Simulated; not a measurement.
# Calculated 17O NMR of the central transition for KHO

Cell: a computed structure from the Materials Project (it need not be an observed phase), atoms as given.

Space group P2_1/c (No. 14); a = 5.6468, b = 3.9683, c = 7.8519 Å, β = 112.62°.

```csv
site,Wyckoff,site symmetry,x,y,z
K,4e,1,0.7203,0.2464,0.4348
H,4e,1,0.0664,0.3875,0.2656
O,4e,1,0.2074,0.2289,0.2874
```

One atom of each set is listed.

Method: Kohn–Sham DFT, r2SCAN, plane waves and PAW, scalar-relativistic, 500 eV cutoff, Γ-centred 5×6×3 k-points, Fermi–Dirac smearing 0.02 eV.

17O has I = 5/2 and Q = -25.58 mb (Pyykkö 2018); at 16.4 T its Larmor frequency is ν₀ = 94.7 MHz. Only the quadrupole interaction is simulated: positions count from each site's isotropic chemical shift, and J coupling is left out, as are shift anisotropy and dipolar coupling, which fast spinning averages.

Simulated pattern of one O site (fast magic-angle spinning, Gaussian broadening 0.4 kHz):

| offset (kHz) | height |
| --- | --- |
| -9.067 | 0 |
| -8.703 | 3 |
| -8.339 | 6 |
| -7.975 | 6 |
| -7.611 | 6 |
| -7.246 | 6 |
| -6.882 | 7 |
| -6.518 | 7 |
| -6.154 | 7 |
| -5.790 | 20 |
| -5.426 | 73 |
| -5.062 | 68 |
| -4.698 | 50 |
| -4.334 | 44 |
| -3.969 | 42 |
| -3.605 | 41 |
| -3.241 | 42 |
| -2.877 | 44 |
| -2.513 | 47 |
| -2.149 | 54 |
| -1.785 | 73 |
| -1.421 | 100 |
| -1.057 | 41 |
| -0.693 | 2 |

Problem. Which |C_Q| and η does the pattern imply?

Solution. The pattern spans 7.64 kHz before broadening and its centre of gravity is at -3.50 kHz, which fixes P_Q; the places of the horns and steps fix η. That gives P_Q = 7.44 MHz, |C_Q| = 7.43 MHz and η = 0.06. The sign of C_Q can't be read from the pattern.

At O V_zz points along its bond to H (within 1°).

A run of the calculation behind this (12 atoms in its input) took 34 s on one thread of Intel Xeon Platinum 8375C (Ice Lake). The command was `dft run input.yaml --threads 1 --pin off --max-ram 2560MiB --backend cpu --events-out ev --progress --plain --runs-dir out`. The host was shared, so the time is rough. The program was a development build.
